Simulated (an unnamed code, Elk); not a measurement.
# unnamed-code LAPW against Elk on Tl

```
CELL_PARAMETERS angstrom
-1.95600 1.95600 1.95600
1.95600 -1.95600 1.95600
1.95600 1.95600 -1.95600
ATOMIC_POSITIONS crystal
Tl 0.00000 0.00000 0.00000
```

The cell is the one relaxed in the Materials Project (mp-39), not relaxed further here; entries there can be hypothetical.

Spin–orbit coupling is left out, though it moves levels of the heavy atoms by tenths of an eV or more.

Levels of theory: DFT, PBE, all-electron LAPW, scalar-relativistic (unnamed code); DFT, PBE, all-electron APW+lo, Dirac cores, scalar-relativistic bands (Elk 11.2.3 with local patches).

For LAPW: a Γ-centred 13×13×13 k mesh, Fermi–Dirac smearing of 0.03 eV, basis error target 1 meV/atom, no spin polarisation. Elk uses a Γ-centred 12×12×12 k mesh, Fermi–Dirac smearing of 0.0544 eV, R·Kmax = 8 on the mean sphere radius, lmax = 10.

Levels are in eV from the Fermi level of each run, named by the unnamed code's filling and matched by band index.

(1) Give the gap or its absence and band levels at some symmetry points as each program finds them.

(2) How closely do the listed levels (all under 8 eV) agree, and where least?

Answers

(1) Gap: none: with an odd electron count and no spin polarisation the bands can't all be full, a metal in this set-up (spin order or a larger cell could open a gap).
```json
{"quantity": "third level below zero at H (0.500, -0.500, 0.500)", "unnamed code": "-11.017", "Elk": "-10.986", "difference": "+0.031"}
{"quantity": "highest filled level at H (0.500, -0.500, 0.500)", "unnamed code": "-1.794", "Elk": "-1.785", "difference": "+0.009"}
{"quantity": "lowest empty level at H (0.500, -0.500, 0.500)", "unnamed code": "1.468", "Elk": "1.474", "difference": "+0.006"}
{"quantity": "third level below zero at Γ (0.000, 0.000, 0.000)", "unnamed code": "-11.209", "Elk": "-11.181", "difference": "+0.028"}
{"quantity": "highest filled level at Γ (0.000, 0.000, 0.000)", "unnamed code": "-9.709", "Elk": "-9.692", "difference": "+0.017"}
{"quantity": "third level below zero at N (0.000, 0.000, 0.500)", "unnamed code": "-10.954", "Elk": "-10.918", "difference": "+0.036"}
{"quantity": "highest filled level at N (0.000, 0.000, 0.500)", "unnamed code": "-2.531", "Elk": "-2.520", "difference": "+0.011"}
{"quantity": "lowest empty level at N (0.000, 0.000, 0.500)", "unnamed code": "5.667", "Elk": "5.692", "difference": "+0.025"}
```

(2) On average within 20 meV; the largest difference is 36 meV, for the third level below zero at N (0.000, 0.000, 0.500). Mesh, smearing or basis can differ between the runs, so the differences give a measure of numerical error and don't rank the programs.

Wall times: unnamed code, 7.8 s, on one thread (processor not recorded). The unnamed code was a development build.
